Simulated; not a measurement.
HfBe$_{2}$: what symmetry allows forces and stress to be

```xyz
3
Lattice="3.9302 0.0000 0.0000 -1.9651 3.4036 0.0000 0.0000 0.0000 3.2488" Properties=species:S:1:pos:R:3 pbc="T T T"
Hf    0.0000    0.0000   -0.2174
Be    0.0000    2.2691    1.7331
Be    1.9651    1.1345    1.7331
```

These are results of an electronic-structure code, DFT PBEsol, scalar-relativistic, plane waves, PAW, not measurements.

Cutoff 420 eV; k points 12×12×14 on the computed 3-atom cell (Γ-centred); Gaussian smearing, width 0.10 eV; no spin polarisation.

This distorted cell has space group P6mm, with 12 operations.

Without a calculation: in which directions can each atom feel a force?

A force must be left unchanged by every operation that keeps its atom in place, so it lies in the space that those operations leave fixed. Atoms that the group maps onto each other feel forces of one size.
```csv
atom,site symmetry,operations at the site,equivalent to atom,allowed force (Cartesian)
Hf1,6mm,12,1,"along (0.00, 0.00, 1.00)"
Be2,3m.,6,2,"along (0.00, 0.00, 1.00)"
Be3,3m.,6,2,"along (0.00, 0.00, 1.00)"
```

That leaves 2 independent force components of 9, tied by 1 condition that the forces sum to zero, so 1 remains. A relaxation in this cell that keeps the symmetry moves the atoms in these directions alone.

And the stress tensor?

It must be invariant under the point group, which leaves 2 independent components: yz, xz, xy vanish; xx = yy.

Do the computed values obey this?

Yes. Forces (eV/Å):
```
Hf1  0.000  0.000  1.854
Be2  0.000  0.000 -0.927
Be3  0.000  0.000 -0.927
```

Stress (GPa, compression positive, xx yy zz yz xz xy): -9.57 -9.57 -8.84 0.00 0.00 0.00. The program imposes the same operations on density, forces and stress, so this confirms the analysis and is no independent test of the calculation.

Spin–orbit coupling is left out, which can shift energies with elements as heavy as these.

Time and hardware: the PBEsol single point behind this (3 atoms in its input) took 12 s of wall time on one thread (processor not recorded). Command: `dft run input.yaml --threads 1 --pin off --max-ram 1331MiB --backend cpu --events-out ev --progress --plain --runs-dir out`. The program was a development build.
